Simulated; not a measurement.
Point defect: Ga on a N site in Al₂GaN₃

Method: DFT PBE, scalar-relativistic, plane waves, PAW. (420 eV cutoff, 2×2×2 k-mesh, shifted by half a step, Gaussian smearing of 0.01 eV, no spin polarisation)

Host crystal, relaxed:

```
CELL_PARAMETERS angstrom
5.78946 -1.57913 -0.00139
5.78946 1.57913 -0.00139
-1.91437 0.00000 7.22991
ATOMIC_POSITIONS crystal
Al 0.94421 0.94421 0.38933
Al 0.88891 0.88891 0.77667
Al 0.22311 0.22311 0.44443
Al 0.55389 0.55389 0.11337
Ga 0.27716 0.27716 0.05774
Ga 0.60955 0.60955 0.72156
N 0.14730 0.14730 0.18525
N 0.48137 0.48137 0.85285
N 0.81843 0.81843 0.51497
N 0.76476 0.76476 0.90124
N 0.09525 0.09525 0.56371
N 0.43143 0.43143 0.24368
```

Supercell of 36 atoms, rows in host cell vectors: 0 0 -1; -1 2 0; 2 -1 0. Atoms relax at the host's cell, keeping the symmetry that the supercell leaves at the site. The cell is small, so energies carry finite-size errors of tenths of an eV. The host's Kohn–Sham gap is 3.14 eV.

Defect: Ga on a N site, charge 0.

Command:

```bash
dft run input.yaml --threads 4 --pin off --max-ram 10240MiB --backend cpu --events-out ev --progress --plain --runs-dir out
```

The input:

```yaml
crystal:
  lattice:
    - [1.9143666454, 0.0, -7.2299072435]
    - [5.7894607505, 4.7373964479, -0.001389473]
    - [5.7894607505, -4.7373964479, -0.001389473]
  atoms:
    - { symbol: Al, position: [0.6106663486, 0.9442146195, 0.9442146195] }
    - { symbol: Al, position: [0.6106663486, 0.6108812861, 0.2775479528] }
    - { symbol: Al, position: [0.6106663486, 0.2775479528, 0.6108812861] }
    - { symbol: Al, position: [0.2233272288, 0.8889051652, 0.8889051652] }
    - { symbol: Al, position: [0.2233272288, 0.5555718319, 0.2222384985] }
    - { symbol: Al, position: [0.2233272288, 0.2222384985, 0.5555718319] }
    - { symbol: Al, position: [0.5555723518, 0.2231076519, 0.2231076519] }
    - { symbol: Al, position: [0.5555723518, 0.8897743186, 0.5564409852] }
    - { symbol: Al, position: [0.5555723518, 0.5564409852, 0.8897743186] }
    - { symbol: Al, position: [0.8866289053, 0.5538924458, 0.5538924458] }
    - { symbol: Al, position: [0.8866289053, 0.2205591124, 0.8872257791] }
    - { symbol: Al, position: [0.8866289053, 0.8872257791, 0.2205591124] }
    - { symbol: Ga, position: [0.9422579499, 0.277157432, 0.277157432] }
    - { symbol: Ga, position: [0.9422579499, 0.9438240987, 0.6104907653] }
    - { symbol: Ga, position: [0.9422579499, 0.6104907653, 0.9438240987] }
    - { symbol: Ga, position: [0.2784367175, 0.6095513958, 0.6095513958] }
    - { symbol: Ga, position: [0.2784367175, 0.2762180625, 0.9428847292] }
    - { symbol: Ga, position: [0.2784367175, 0.9428847292, 0.2762180625] }
    - { symbol: Ga, position: [0.8147534322, 0.1473034985, 0.1473034985] }
    - { symbol: "N", position: [0.8147534322, 0.8139701651, 0.4806368318] }
    - { symbol: "N", position: [0.8147534322, 0.4806368318, 0.8139701651] }
    - { symbol: "N", position: [0.1471523341, 0.4813652367, 0.4813652367] }
    - { symbol: "N", position: [0.1471523341, 0.1480319033, 0.81469857] }
    - { symbol: "N", position: [0.1471523341, 0.81469857, 0.1480319033] }
    - { symbol: "N", position: [0.4850254221, 0.8184266004, 0.8184266004] }
    - { symbol: "N", position: [0.4850254221, 0.4850932671, 0.1517599337] }
    - { symbol: "N", position: [0.4850254221, 0.1517599337, 0.4850932671] }
    - { symbol: "N", position: [0.0987609828, 0.7647622466, 0.7647622466] }
    - { symbol: "N", position: [0.0987609828, 0.4314289133, 0.0980955799] }
    - { symbol: "N", position: [0.0987609828, 0.0980955799, 0.4314289133] }
    - { symbol: "N", position: [0.4362948776, 0.0952499886, 0.0952499886] }
    - { symbol: "N", position: [0.4362948776, 0.7619166553, 0.428583322] }
    - { symbol: "N", position: [0.4362948776, 0.428583322, 0.7619166553] }
    - { symbol: "N", position: [0.7563224593, 0.431428719, 0.431428719] }
    - { symbol: "N", position: [0.7563224593, 0.0980953857, 0.7647620524] }
    - { symbol: "N", position: [0.7563224593, 0.7647620524, 0.0980953857] }
  host:
    lattice:
      - [5.7894607505, -1.5791321493, -0.001389473]
      - [5.7894607505, 1.5791321493, -0.001389473]
      - [-1.9143666454, 0.0, 7.2299072435]
    atoms:
      - { symbol: Al, position: [0.9442146195, 0.9442146195, 0.3893336514] }
      - { symbol: Al, position: [0.8889051652, 0.8889051652, 0.7766727712] }
      - { symbol: Al, position: [0.2231076519, 0.2231076519, 0.4444276482] }
      - { symbol: Al, position: [0.5538924458, 0.5538924458, 0.1133710947] }
      - { symbol: Ga, position: [0.277157432, 0.277157432, 0.0577420501] }
      - { symbol: Ga, position: [0.6095513958, 0.6095513958, 0.7215632825] }
      - { symbol: "N", position: [0.1473034985, 0.1473034985, 0.1852465678] }
      - { symbol: "N", position: [0.4813652367, 0.4813652367, 0.8528476659] }
      - { symbol: "N", position: [0.8184266004, 0.8184266004, 0.5149745779] }
      - { symbol: "N", position: [0.7647622466, 0.7647622466, 0.9012390172] }
      - { symbol: "N", position: [0.0952499886, 0.0952499886, 0.5637051224] }
      - { symbol: "N", position: [0.431428719, 0.431428719, 0.2436775407] }
basis:
  ecutwfc: 420
  xc_grid: 2
kpoints:
  mp_grid: { grid: [2, 2, 2], shift: [0.5, 0.5, 0.5] }
hamiltonian:
  xc: pbe
scf:
  occupations: { method: gaussian, width: 0.01 }
output:
  forces: true
  stress: false
  eigenvalues: true
  charged_corrections: { defect_position: [0.81475343, 0.1473035, 0.1473035] }
  write_density: true
  write_potential: true
  elf: true
  volumetric_format: npy
relax:
  adjacent_minimum: "off"
  f_tol: 0.025
  max_steps: 45
```

From the output:

```
Warning: RAYON_NUM_THREADS=4 ignored (pool sized by the plan → 4); use --threads N
Crystal: 36 atoms, lattice volume = 396.564 Å³
Basis set: ecut = 420 eV, 7763 PW (Γ), exchange–correlation on 100×108×108 points (8 copies of the dense FFT grid, shifted against one another)
Bands: 142, of which v1, the nominal top of the filled ones, is band 106 counted from 1 (105 counted from 0)
Symmetry: 2 space group operations
Space group: Cm (ITA 8), of the structure as read, at distance tolerance 7.3e-5 Å
k-points: 3 of 8 (time reversal used)
relax step   1: F+E_penalty+E_count = -39482.67651487 eV  Δ(F+E_penalty+E_count) = +0.000e0 eV  max|allowed force component| = 9.507e0 eV/Å  Δτ_max = 0.0000 Å
relax step   2: F+E_penalty+E_count = -39487.22410832 eV  Δ(F+E_penalty+E_count) = -4.548e0 eV  max|allowed force component| = 3.048e0 eV/Å  Δτ_max = 0.1976 Å
relax step   3: F+E_penalty+E_count = -39487.84293176 eV  Δ(F+E_penalty+E_count) = -6.188e-1 eV  max|allowed force component| = 1.286e0 eV/Å  Δτ_max = 0.2000 Å
relax step   4: F+E_penalty+E_count = -39488.26630859 eV  Δ(F+E_penalty+E_count) = -4.234e-1 eV  max|allowed force component| = 2.748e-1 eV/Å  Δτ_max = 0.0900 Å
relax step   5: F+E_penalty+E_count = -39488.28566567 eV  Δ(F+E_penalty+E_count) = -1.936e-2 eV  max|allowed force component| = 8.924e-2 eV/Å  Δτ_max = 0.0246 Å
relax step   6: F+E_penalty+E_count = -39488.28993829 eV  Δ(F+E_penalty+E_count) = -4.273e-3 eV  max|allowed force component| = 8.494e-2 eV/Å  Δτ_max = 0.0219 Å
relax step   7: F+E_penalty+E_count = -39488.29383941 eV  Δ(F+E_penalty+E_count) = -3.901e-3 eV  max|allowed force component| = 6.394e-2 eV/Å  Δτ_max = 0.0115 Å
relax step   8: F+E_penalty+E_count = -39488.28621861 eV  Δ(F+E_penalty+E_count) = +7.621e-3 eV  max|allowed force component| = 2.127e-1 eV/Å  Δτ_max = 0.0423 Å
relax step   9: F+E_penalty+E_count = -39488.29593770 eV  Δ(F+E_penalty+E_count) = -2.098e-3 eV  max|allowed force component| = 1.971e-2 eV/Å  Δτ_max = 0.0176 Å
SCF converged after 7 iterations
Free energy (F): -39488.295938 eV
E sigma→0 (E₀):  -39488.295938 eV
Fermi energy:    10.339600 eV
```

The relaxation gained 5.62 eV in 9 steps. Time: 100 s on 4 threads of Arm Neoverse V1 (shared host), peak memory 1 GiB.